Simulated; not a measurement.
**NbIr: one input, then a changed one**

The geometry is COD entry 1538113, unchecked; take it as a test cell. The listed cell was then made from it by scaling, straining or moving an atom.

First run: DFT, PBE, all-electron LAPW, scalar-relativistic.

Command: `dft run input.yaml --threads 1 --pin off --max-ram 2048MiB --backend cpu --events-out ev --progress --plain --runs-dir out` The run took 2.5 min on 1 thread of Intel(R) Xeon(R) Platinum 8488C (Sapphire Rapids) (shared host), peak memory 0.72 GiB.

```yaml
crystal:
  lattice:
    - [2.8878563079, 0.0, 0.0]
    - [0.0, 2.8878563079, 0.0]
    - [0.0, 0.0, 3.9118084582]
  atoms:
    - { symbol: Nb, position: [0.5, 0.5, 0.5] }
    - { symbol: Ir, position: [0.0, 0.0, 0.0] }
kpoints:
  mp_grid: { grid: [12, 12, 9] }
scf:
  occupations: { method: fermi_dirac, width: 0.05 }
hamiltonian:
  xc: pbe
  pseudopotentials: { kind: all_electron, lapw: { basis_error: 0.001 } }
output:
  forces: true
  stress: true
relax:
  f_tol: 0.005
  max_steps: 80
  cell: {}
```

Result: converged; relaxed volume 16.059 Å³/atom; 33 SCF iterations in all.

No spin–orbit coupling, which matters for the heavy atoms here.

A second input differs as follows:

```diff
@@ -8,7 +8,8 @@
     - { symbol: Ir, position: [0.0, 0.0, 0.0] }
 kpoints:
-  mp_grid: { grid: [12, 12, 9] }
+  mp_grid: { grid: [1, 1, 1] }
 scf:
   occupations: { method: fermi_dirac, width: 0.05 }
+  max_iter: 60
 hamiltonian:
   xc: pbe
```

Q: What is wrong with it, and what does the program do?

A: The fault is one k-point for a small cell. The run converged; energy at zero smearing -3271.9 meV/atom from the first run; relaxed volume 14.295 Å³/atom; 48 SCF iterations in all. Such numbers aren't properties of the crystal. The log ends:
```
        0.000000      -0.014897       0.000000
        0.000000       0.000000      -0.006036
  P = ⅓ Tr σ = -0.0119 GPa (-0.119 kbar)
--- Relaxed structure (6 steps of the walk, 6 accepted, 1 SCFs on fresh bases) ---
  F+E_penalty+E_count = -588979.31487605 eV   max|allowed force component| = 5.170e-26 eV/Å   (the final SCF, on the basis selected at the relaxed cell)
  cell:  # Å, volume = 28.5908 Å³
    - [2.9192551873438797, -8.703150417266925e-35, 0.0]
    - [-8.703150417266925e-35, 2.9192551873438797, 0.0]
    - [0.0, 0.0, 3.3549180392391413]
  atoms:
    - { symbol: Nb, position: [0.49999999999999994, 0.49999999999999994, 0.4999999999999999] }
    - { symbol: Ir, position: [1.875674338010265e-35, -2.409720503693743e-36, 0.0] }
```
